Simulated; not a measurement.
**SnSe2: energies, forces and stress near the listed structure**

A set of self-consistent runs on SnSe2 under further strains and shifts, swapped elements, distortions that keep the symmetry, to map its energy surface near the listed cell.

The COD entry's cell or inner coordinates are ideal or old and differ from later refinements, so a difference from it is no clean test against experiment.

Method: DFT PBEsol, scalar-relativistic, plane waves, PAW.

1 further run of the same task is left out (set aside as unsound or not needed).

### Step 1. The starting structure

The structure is trigonal, space group P-3m1 (No. 164). The conventional cell has a = 3.811 Å, b = 3.811 Å, c = 6.137 Å, α = 90.00°, β = 90.00°, γ = 120.00°. Around Sn (site symmetry -3m) lie 6 Se at 2.68 Å. Around Se (site symmetry 3m) lie 3 Sn at 2.68 Å.

Coordinates:

```
Sn Se
1.0
     3.81100    0.00000    0.00000
    -1.90550    3.30042    0.00000
     0.00000    0.00000    6.13700
Sn Se
1 2
Direct
  0.00000 0.00000 0.00000
  0.33333 0.66667 0.25000
  0.66667 0.33333 0.75000
```

The structure comes from the Crystallography Open Database.

### Step 2. A distortion that keeps the symmetry

What differs from the listed cell: strain xx, yy, zz, yz, xz, xy = +0.9, +0.9, +9.9, +0.0, +0.0, +0.0 %; atoms moved by 0.15 Å root mean square, at most 0.18 Å.

Input file input.yaml:

```yaml
crystal:
  lattice:
    - [3.8468602801, 0.0, 0.0]
    - [-1.9234301401, 3.3314787273, 0.0]
    - [0.0, 0.0, 6.74707917]
  atoms:
    - { symbol: Sn, position: [0.0, 0.0, 0.0] }
    - { symbol: Se, position: [0.3333333333, 0.6666666667, 0.2799351036] }
    - { symbol: Se, position: [0.6666666667, 0.3333333333, 0.7200648964] }
basis:
  ecutwfc: 420
kpoints:
  mp_grid: { grid: [9, 9, 6] }
hamiltonian:
  xc: pbesol
scf:
  occupations: { method: gaussian, width: 0.02 }
output:
  forces: true
  stress: true
  eigenvalues: true
  populations: true
```

Started as:

```sh
$ dft run input.yaml --threads 1 --pin off --max-ram 1331MiB --backend cpu --events-out ev --progress --plain --runs-dir out
```

The log of the run (excerpt; [...] marks lines left out):

```text
Warning: RAYON_NUM_THREADS=1 ignored (pool sized by the plan → 1); use --threads N
[...]
Pseudopotentials: kind: paw
Pseudopotential: Sn, paw, valence charge 14, recommended cutoff 420 eV (normal), Sn.paw
Pseudopotential: Se, paw, valence charge 16, recommended cutoff 420 eV (normal), Se.paw
Functional definition: PBEsol
[...]
Crystal: 3 atoms, lattice volume = 86.469 Å³
Basis set: ecut = 420 eV, 1679 PW (Γ), exchange–correlation on 54×54×96 points (8 copies of the dense FFT grid, shifted against one another)
Bands: 28, of which v1, the nominal top of the filled ones, is band 23 counted from 1 (22 counted from 0)
Symmetry: 12 space group operations
Space group: P-3m1 (ITA 164), of the structure as read, at distance tolerance 4.4e-5 Å
k-points: 62 of 486
[...]
SCF iter   1: F=—  HF=-16798.509613 eV  |F-HF|=—  |Δ(HF+E_count)|=         —  Δρ=2.33e-3  dr2=6.40e-3  ethr=1.77e-3  ⟨swp⟩=6.8  Hψ=7709  notcnv=0
[...]
SCF iter   6: F=-16798.506379 eV  HF=-16798.506379 eV  |F-HF|=2.68e-8  |Δ(HF+E_count)|=   2.97e-7  Δρ=5.94e-6  dr2=1.69e-8  ethr=2.17e-10  ⟨swp⟩=7.2  Hψ=7354  notcnv=0
[...]
SCF converged after 6 iterations
Free energy (F): -16798.506379 eV
[...]
E sigma→0 (E₀):  -16798.506280 eV
Entropy (-TS):   -0.000198 eV (-0.066 meV/atom)
Fermi energy:    6.765052 eV
[...]
--- Forces (eV/Å), atoms counted from 1 ---
  atom   1  Sn    -0.00000000     0.00000000     0.00000000
  atom   2  Se    -0.00000000     0.00000000    -1.77176973
  atom   3  Se     0.00000000    -0.00000000     1.77176973
[...]
--- Stress (GPa, compression-positive) ---
       -4.655794      -0.000000      -0.000000
       -0.000000      -4.655794       0.000000
       -0.000000       0.000000     -14.455103
  P = ⅓ Tr σ = -7.9222 GPa (-79.222 kbar)
--- Band table (eV; the first three rows and the last of 62) ---
[...]
--- Löwdin populations: 3 sites ---
  site symbol       q [e]
     0     Sn     13.5000
     1     Se     16.1986
     2     Se     16.1986
  spilling = 0.002236 (of n_electrons = 46.000000)
```

It took 15 s on 1 thread of an x86-64 CPU, shared host; peak memory 0.44 GiB.

By site:

```csv
atom,Löwdin electrons
Sn1,13.50
Se2,16.20
Se3,16.20
```

### Step 3. A run with other settings

Changes to input.yaml since step 2:

```diff
@@ -10,3 +10,3 @@
 basis:
-  ecutwfc: 420
+  ecutwfc: "50 eV"
 kpoints:
@@ -17,6 +17,6 @@
   occupations: { method: gaussian, width: 0.02 }
+  max_iter: 80
 output:
   forces: true
+  eigenvalues: true
   stress: true
-  eigenvalues: true
-  populations: true
```

Started as:

```sh
$ dft run input.yaml --threads 1 --pin off --max-ram 1331MiB --backend cpu --events-out ev --progress --plain --runs-dir out
```

The log of the run:

```text
Warning: basis.ecutwfc = 50 eV is below the records' recommended 420 eV, and the density's cutoff is lower with it unless basis.ecutrho_ratio is high enough to keep the records' density cutoff: compare with a run at a higher cutoff
Warning: RAYON_NUM_THREADS=1 ignored (pool sized by the plan → 1); use --threads N
Engine: dft, x86_64-unknown-linux-gnu
[... 4 set-up lines as earlier in the session ...]
  exchange = pbesol_x
  correlation = pbesol_c
Crystal: 3 atoms, lattice volume = 86.469 Å³
Basis set: ecut = 50 eV, 67 PW (Γ), exchange–correlation on 18×18×32 points (8 copies of the dense FFT grid, shifted against one another)
Bands: 28, of which v1, the nominal top of the filled ones, is band 23 counted from 1 (22 counted from 0)
[... 2 set-up lines as earlier in the session ...]
k-points: 62 of 486
Non-local potential: Sn, projectors of the file, l = 0: 2, l = 1: 2, l = 2: 2, l = 3: 2
Non-local potential: Se, projectors of the file, l = 0: 2, l = 1: 2, l = 2: 3, l = 3: 1
PAW form: soft (Blöchl's): semilocal exchange-correlation on the pseudo side does not see the compensation charge
PAW frozen core: Sn, regenerated for the run's functional, and the local potential with it (the file was generated under x = pbe(κ = 0.804, μ = 0.2195149727645171), c = pbe(β = 0.06672455060314922))
PAW frozen core: Se, regenerated for the run's functional, and the local potential with it (the file was generated under x = pbe(κ = 0.804, μ = 0.2195149727645171), c = pbe(β = 0.06672455060314922))
PAW one-centre angular grid: Sn, 590 points (default); XC on 64 Gauss nodes
PAW one-centre angular grid: Se, 590 points (default); XC on 64 Gauss nodes
Initial density: superposition of atomic densities (neutral atoms: chi_scale 0, normalization atom), corrected by the library's trained network
Initial wavefunctions: pseudopotential atomic-orbital guess
Functional: x = pbesol(κ = 0.804, μ = 0.12345679012345678), c = pbesol(β = 0.046)
SCF iter   1: F=—  HF=-15386.373057 eV  |F-HF|=—  |Δ(HF+E_count)|=         —  Δρ=1.78e0  dr2=2.12e3  ethr=1.77e-3  ⟨swp⟩=1.0  Hψ=4303  notcnv=0
preconditioner: auto → LDOS  [metal: Δε(μ)=0.010 eV  Ē_g=9.171 eV  σ=0.020 eV  W_gap=0.26  n_scr=22 (ndim 8)  ℏωp=27.1 eV  f_vac=0.328  D(μ)=4.79/eV (n_scr^D=36)  β→1.0]
SCF iter   2: F=—  HF=-13533.330624 eV  |F-HF|=—  |Δ(HF+E_count)|=    1.85e3  Δρ=2.35e-1  dr2=7.65e1  ethr=1.77e-3  ⟨swp⟩=7.0  Hψ=10704  notcnv=0  defer=41
SCF iter   3: F=—  HF=-13467.788193 eV  |F-HF|=—  |Δ(HF+E_count)|=    6.55e1  Δρ=5.12e-2  dr2=4.27e0  ethr=1.77e-3  ⟨swp⟩=4.7  Hψ=5292  notcnv=0  defer=47
SCF iter   4: F=—  HF=-13466.094482 eV  |F-HF|=—  |Δ(HF+E_count)|=    1.69e0  Δρ=2.06e-2  dr2=8.58e-1  ethr=1.77e-3  ⟨swp⟩=2.5  Hψ=3692  notcnv=0  defer=46
SCF iter   5: F=—  HF=-13465.623940 eV  |F-HF|=—  |Δ(HF+E_count)|=   4.71e-1  Δρ=5.41e-3  dr2=6.69e-2  ethr=1.77e-3  ⟨swp⟩=2.2  Hψ=2929  notcnv=0  defer=46
SCF iter   6: F=—  HF=-13465.589901 eV  |F-HF|=—  |Δ(HF+E_count)|=   3.40e-2  Δρ=6.60e-4  dr2=9.58e-4  ethr=1.45e-4  ⟨swp⟩=2.6  Hψ=2176  notcnv=0  defer=46
SCF iter   7: F=—  HF=-13465.589587 eV  |F-HF|=—  |Δ(HF+E_count)|=   3.14e-4  Δρ=1.13e-4  dr2=1.55e-5  ethr=2.08e-6  ⟨swp⟩=2.1  Hψ=2871  notcnv=0  defer=45
SCF iter   8: F=—  HF=-13465.526635 eV  |F-HF|=—  |Δ(HF+E_count)|=   6.30e-2  Δρ=1.01e-4  dr2=7.36e-6  ethr=3.38e-8  ⟨swp⟩=3.3  Hψ=3824  notcnv=0  defer=45
SCF iter   9: F=—  HF=-13465.526633 eV  |F-HF|=—  |Δ(HF+E_count)|=   1.65e-6  Δρ=2.71e-5  dr2=6.02e-7  ethr=1.60e-8  ⟨swp⟩=1.1  Hψ=1697  notcnv=0  defer=45
SCF iter  10: F=-13465.526633 eV  HF=-13465.526633 eV  |F-HF|=4.80e-10  |Δ(HF+E_count)|=   1.22e-7  Δρ=7.62e-7  dr2=5.28e-10  ethr=2.17e-10  ⟨swp⟩=10.9  Hψ=8431  notcnv=0
Error: refused after 10 iterations: one_centre_occupation = 2.28e0 (threshold 2.00e0); read on the Sn atom at site 0 (counted from 0), in its partial waves of l = 1. The loop had accepted its state. The figure is how many electrons the atom's PAW partial-wave expansion lays in one spin orbital inside its sphere. Of a state that the partial waves describe, at an atom whose sphere does not reach far into another's, it is at most what a level can hold: about one, and more with the corrected tetrahedra; the threshold leaves room over one. Most likely the run has filled a ghost state, a level that the dataset's projectors bind and the atom lacks (a dataset that is sound under one functional can have one under another), or spheres, of atoms or of an atom and its images, overlap so deeply that the expansion counts electrons twice. The SCF's residuals do not see that, and the energy, the forces and the levels can be wrong by many eV: no result is given. To try: another dataset for the element (`hamiltonian.pseudopotentials`: `source: dft` if the run read another table, another `kind`, or another file under `paw`); where atoms stand so close that spheres overlap deeply, one of a smaller sphere or a norm-conserving one, and a check of the cell and the positions; where they do not, in a run that starts from atoms and not from what this one saved, a damped mixing, which may end on a state that leaves the ghost empty: `scf.mixing.preconditioner: none` with `scf.mixing.beta` at its default or smaller; at another step of the mixing, smaller or larger, or under a restart policy an SCF can converge to a state of higher free energy: the input reference at `scf.mixing.restart` says how to compare two converged runs, both of this deck on this dataset (the refused run is not one); this check reads filled levels alone, so hold a damped run's empty levels and gap against another dataset's. If no spheres overlap deeply and the dataset is of this program's library, report it, with the deck
```

It took 2.8 s on 1 thread of an x86-64 CPU, shared host; peak memory 0.28 GiB.

### Step 4. Diagnosis

The SCF settled after 10 cycles, but the program rejected the state: the PAW expansion on Sn puts 2.28 electrons into one spin orbital, where Pauli's rule allows one and the program refuses over 2. Such a state lies outside what the potentials can describe, so there is no result.

In the input, basis.ecutwfc is 50 eV. With so few plane waves the basis is incomplete by a wide margin. The potentials' recommended cutoff is 420 eV.

Remedy: set basis.ecutwfc to 420.

### Step 5. One element swapped, cell strained: Se → S, first probe

The change: S takes all sites of Se, and lengths are scaled by 0.953 as a first guess of the size; strain xx, yy, zz, yz, xz, xy = +2.2, +2.2, +0.7, +0.0, +0.0, +0.0 %; atoms moved by 0.06 Å root mean square, at most 0.07 Å.

Input file input.yaml:

```yaml
crystal:
  lattice:
    - [3.7114224111, 0.0, 0.0]
    - [-1.8557112056, 3.2141860922, 0.0]
    - [0.0, 0.0, 5.8889652916]
  atoms:
    - { symbol: Sn, position: [0.0, 0.0, 0.0] }
    - { symbol: S, position: [0.3333333333, 0.6666666667, 0.2619740414] }
    - { symbol: S, position: [0.6666666667, 0.3333333333, 0.7380259586] }
basis:
  ecutwfc: 420
kpoints:
  mp_grid: { grid: [6, 6, 4] }
hamiltonian:
  xc: pbesol
scf:
  occupations: { method: gaussian, width: 0.1 }
output:
  forces: true
  stress: true
  eigenvalues: true
```

Started as:

```sh
$ dft run input.yaml --threads 1 --pin off --max-ram 1331MiB --backend cpu --events-out ev --progress --plain --runs-dir out
```

The log of the run (excerpt; [...] marks lines left out):

```text
Warning: RAYON_NUM_THREADS=1 ignored (pool sized by the plan → 1); use --threads N
[...]
[... 2 set-up lines as earlier in the session ...]
Pseudopotential: S, paw, valence charge 6, recommended cutoff 420 eV (normal), S.paw
[... 1 set-up line as earlier in the session ...]
[...]
Crystal: 3 atoms, lattice volume = 70.251 Å³
Basis set: ecut = 420 eV, 1387 PW (Γ), exchange–correlation on 50×50×80 points (8 copies of the dense FFT grid, shifted against one another)
Bands: 17, of which v1, the nominal top of the filled ones, is band 13 counted from 1 (12 counted from 0)
[... 1 set-up line as earlier in the session ...]
Space group: P-3m1 (ITA 164), of the structure as read, at distance tolerance 4.1e-5 Å
k-points: 24 of 144
[...]
SCF iter   1: F=—  HF=-7720.735749 eV  |F-HF|=—  |Δ(HF+E_count)|=         —  Δρ=4.48e-3  dr2=2.40e-2  ethr=1.77e-3  ⟨swp⟩=5.8  Hψ=2247  notcnv=0
[...]
SCF iter   6: F=-7720.728042 eV  HF=-7720.728042 eV  |F-HF|=5.38e-8  |Δ(HF+E_count)|=   9.72e-7  Δρ=5.45e-6  dr2=2.11e-8  ethr=3.85e-10  ⟨swp⟩=6.0  Hψ=2023  notcnv=0
[...]
SCF converged after 6 iterations
Free energy (F): -7720.728042 eV
[...]
E sigma→0 (E₀):  -7720.728042 eV
Fermi energy:    6.642492 eV
[...]
--- Forces (eV/Å), atoms counted from 1 ---
  atom   1  Sn     0.00000000     0.00000000     0.00000000
  atom   2  S      0.00000000     0.00000000    -0.87953015
  atom   3  S     -0.00000000    -0.00000000     0.87953015
[...]
--- Stress (GPa, compression-positive) ---
       -4.280685      -0.000000       0.000000
       -0.000000      -4.280685       0.000000
        0.000000       0.000000      -5.771680
  P = ⅓ Tr σ = -4.7777 GPa (-47.777 kbar)
--- Band table (eV; the first three rows and the last of 24) ---
  k-point 0: bands = ["-14.8110", "-14.8110", "-14.7750", "-14.7541", "-14.7541", "-7.3276", "-5.4646", "0.2152", "5.5436", "5.5436", "5.7172", "5.7172", "6.0700", "7.4460", "9.5837", "11.3146", "11.3146"]
[...]
```

It took 3.8 s on 1 thread of an x86-64 CPU, shared host; peak memory 0.35 GiB.

### Step 6. One element swapped, cell strained: Se → S

Changes to input.yaml since step 5:

```diff
@@ -12,3 +12,3 @@
 kpoints:
-  mp_grid: { grid: [6, 6, 4] }
+  mp_grid: { grid: [9, 9, 6] }
 hamiltonian:
@@ -16,3 +16,3 @@
 scf:
-  occupations: { method: gaussian, width: 0.1 }
+  occupations: { method: gaussian, width: 0.02 }
 output:
```

Started as:

```sh
$ dft run input.yaml --threads 1 --pin off --max-ram 1331MiB --backend cpu --events-out ev --progress --plain --runs-dir out
```

The log of the run (excerpt; [...] marks lines left out):

```text
Warning: RAYON_NUM_THREADS=1 ignored (pool sized by the plan → 1); use --threads N
[...]
[... 4 set-up lines as earlier in the session ...]
[...]
Crystal: 3 atoms, lattice volume = 70.251 Å³
Basis set: ecut = 420 eV, 1387 PW (Γ), exchange–correlation on 50×50×80 points (8 copies of the dense FFT grid, shifted against one another)
Bands: 17, of which v1, the nominal top of the filled ones, is band 13 counted from 1 (12 counted from 0)
[... 2 set-up lines as earlier in the session ...]
k-points: 62 of 486
[...]
SCF iter   1: F=—  HF=-7720.742484 eV  |F-HF|=—  |Δ(HF+E_count)|=         —  Δρ=4.60e-3  dr2=2.53e-2  ethr=1.77e-3  ⟨swp⟩=6.4  Hψ=6256  notcnv=0
[...]
SCF iter   6: F=-7720.734453 eV  HF=-7720.734453 eV  |F-HF|=6.21e-8  |Δ(HF+E_count)|=   1.05e-6  Δρ=6.03e-6  dr2=2.43e-8  ethr=3.85e-10  ⟨swp⟩=6.0  Hψ=5189  notcnv=0
[...]
SCF converged after 6 iterations
Free energy (F): -7720.734453 eV
[...]
E sigma→0 (E₀):  -7720.734453 eV
Fermi energy:    6.595288 eV
[...]
--- Forces (eV/Å), atoms counted from 1 ---
  atom   1  Sn     0.00000000     0.00000000     0.00000000
  atom   2  S      0.00000000     0.00000000    -0.87303164
  atom   3  S      0.00000000    -0.00000000     0.87303164
[...]
--- Stress (GPa, compression-positive) ---
       -4.332530      -0.000000       0.000000
       -0.000000      -4.332530       0.000000
        0.000000       0.000000      -5.725283
  P = ⅓ Tr σ = -4.7968 GPa (-47.968 kbar)
--- Band table (eV; the first three rows and the last of 62) ---
  k-point 0: bands = ["-14.8096", "-14.8096", "-14.7730", "-14.7523", "-14.7523", "-7.3294", "-5.4673", "0.2142", "5.5412", "5.5412", "5.7146", "5.7146", "6.0681", "7.4448", "9.5831", "11.3141", "11.3141"]
[...]
```

It took 8.3 s on 1 thread of an x86-64 CPU, shared host; peak memory 0.38 GiB.

### Step 7. Changing settings: chi_scale 0.1

Changes to input.yaml since step 6:

```diff
@@ -17,5 +17,6 @@
   occupations: { method: gaussian, width: 0.02 }
+  initial_density: { chi_scale: 0.1 }
 output:
   forces: true
+  eigenvalues: true
   stress: true
-  eigenvalues: true
```

Started as:

```sh
$ dft run input.yaml --threads 1 --pin off --max-ram 1331MiB --backend cpu --events-out ev --progress --plain --runs-dir out
```

The log of the run (excerpt; [...] marks lines left out):

```text
Warning: RAYON_NUM_THREADS=1 ignored (pool sized by the plan → 1); use --threads N
[...]
[... 4 set-up lines as earlier in the session ...]
[...]
Crystal: 3 atoms, lattice volume = 70.251 Å³
Basis set: ecut = 420 eV, 1387 PW (Γ), exchange–correlation on 50×50×80 points (8 copies of the dense FFT grid, shifted against one another)
Bands: 17, of which v1, the nominal top of the filled ones, is band 13 counted from 1 (12 counted from 0)
[... 2 set-up lines as earlier in the session ...]
k-points: 62 of 486
[...]
SCF iter   1: F=—  HF=-7720.933555 eV  |F-HF|=—  |Δ(HF+E_count)|=         —  Δρ=3.08e-2  dr2=7.53e-1  ethr=3.10e-3  ⟨swp⟩=6.3  Hψ=6196  notcnv=0
[...]
SCF iter   7: F=-7720.734453 eV  HF=-7720.734453 eV  |F-HF|=9.22e-8  |Δ(HF+E_count)|=   1.37e-6  Δρ=7.09e-6  dr2=4.71e-8  ethr=3.85e-10  ⟨swp⟩=6.5  Hψ=5003  notcnv=0
[...]
SCF converged after 7 iterations
Free energy (F): -7720.734453 eV
[...]
E sigma→0 (E₀):  -7720.734453 eV
Fermi energy:    6.595214 eV
[...]
--- Forces (eV/Å), atoms counted from 1 ---
  atom   1  Sn     0.00000000    -0.00000000     0.00000000
  atom   2  S     -0.00000000     0.00000000    -0.87306059
  atom   3  S      0.00000000    -0.00000000     0.87306059
[...]
--- Stress (GPa, compression-positive) ---
       -4.332484      -0.000000       0.000000
       -0.000000      -4.332484       0.000000
        0.000000       0.000000      -5.724677
  P = ⅓ Tr σ = -4.7965 GPa (-47.965 kbar)
--- Band table (eV; the first three rows and the last of 62) ---
  k-point 0: bands = ["-14.8098", "-14.8098", "-14.7732", "-14.7525", "-14.7525", "-7.3295", "-5.4674", "0.2141", "5.5412", "5.5412", "5.7146", "5.7146", "6.0680", "7.4447", "9.5830", "11.3140", "11.3140"]
[...]
```

It took 7.6 s on 1 thread of an x86-64 CPU, shared host; peak memory 0.37 GiB.

```csv
run,ending,energy change,pressure (GPa),gap (eV),force (eV/Å),cycles,time
step 6,converged,0,-4.8,0.97,0.87,6,8.3 s
variant,converged,0.0 meV/atom,-4.8,0.97,0.87,7,7.6 s
```

With the changed start the energy agrees within 0.5 meV/atom. Cost: 7 SCF cycles against 6.

### Step 8. A change within the space group

Against the listed cell: strain xx, yy, zz, yz, xz, xy = -0.2, -0.2, +8.8, +0.0, +0.0, +0.0 %; atoms moved by 0.25 Å root mean square, at most 0.31 Å.

Input file input.yaml:

```yaml
crystal:
  lattice:
    - [3.8041770938, 0.0, 0.0]
    - [-1.9020885469, 3.2945140037, 0.0]
    - [0.0, 0.0, 6.67834477]
  atoms:
    - { symbol: Sn, position: [0.0, 0.0, 0.0] }
    - { symbol: Se, position: [0.3333333333, 0.6666666667, 0.2998918393] }
    - { symbol: Se, position: [0.6666666667, 0.3333333333, 0.7001081607] }
basis:
  ecutwfc: 420
kpoints:
  mp_grid: { grid: [9, 9, 6] }
hamiltonian:
  xc: pbesol
scf:
  occupations: { method: gaussian, width: 0.02 }
output:
  forces: true
  stress: true
  eigenvalues: true
```

Started as:

```sh
$ dft run input.yaml --threads 1 --pin off --max-ram 1331MiB --backend cpu --events-out ev --progress --plain --runs-dir out
```

The log of the run (excerpt; [...] marks lines left out):

```text
Warning: RAYON_NUM_THREADS=1 ignored (pool sized by the plan → 1); use --threads N
[...]
[... 4 set-up lines as earlier in the session ...]
[...]
Crystal: 3 atoms, lattice volume = 83.699 Å³
Basis set: ecut = 420 eV, 1631 PW (Γ), exchange–correlation on 54×54×90 points (8 copies of the dense FFT grid, shifted against one another)
Bands: 28, of which v1, the nominal top of the filled ones, is band 23 counted from 1 (22 counted from 0)
[... 2 set-up lines as earlier in the session ...]
k-points: 62 of 486
[...]
SCF iter   1: F=—  HF=-16798.200784 eV  |F-HF|=—  |Δ(HF+E_count)|=         —  Δρ=2.87e-3  dr2=9.76e-3  ethr=1.77e-3  ⟨swp⟩=6.9  Hψ=7677  notcnv=0
[...]
SCF iter   8: F=-16798.197159 eV  HF=-16798.197159 eV  |F-HF|=1.21e-9  |Δ(HF+E_count)|=   9.95e-9  Δρ=1.78e-6  dr2=5.97e-9  ethr=2.17e-10  ⟨swp⟩=4.1  Hψ=5529  notcnv=0
[...]
SCF converged after 8 iterations
Free energy (F): -16798.197159 eV
[...]
E sigma→0 (E₀):  -16798.196659 eV
Entropy (-TS):   -0.001000 eV (-0.333 meV/atom)
Fermi energy:    7.182901 eV
[...]
--- Forces (eV/Å), atoms counted from 1 ---
  atom   1  Sn     0.00000000    -0.00000000     0.00000000
  atom   2  Se     0.00000000     0.00000000    -1.48975202
  atom   3  Se     0.00000000    -0.00000000     1.48975202
[...]
--- Stress (GPa, compression-positive) ---
       -4.261205      -0.000000       0.000000
       -0.000000      -4.261205      -0.000000
        0.000000      -0.000000     -16.088299
  P = ⅓ Tr σ = -8.2036 GPa (-82.036 kbar)
--- Band table (eV; the first three rows and the last of 62) ---
[...]
```

Run time: 15 s. Hardware: 1 thread of an x86-64 CPU, shared host; peak memory 0.45 GiB.

(Part 1 of 2 ends here.)
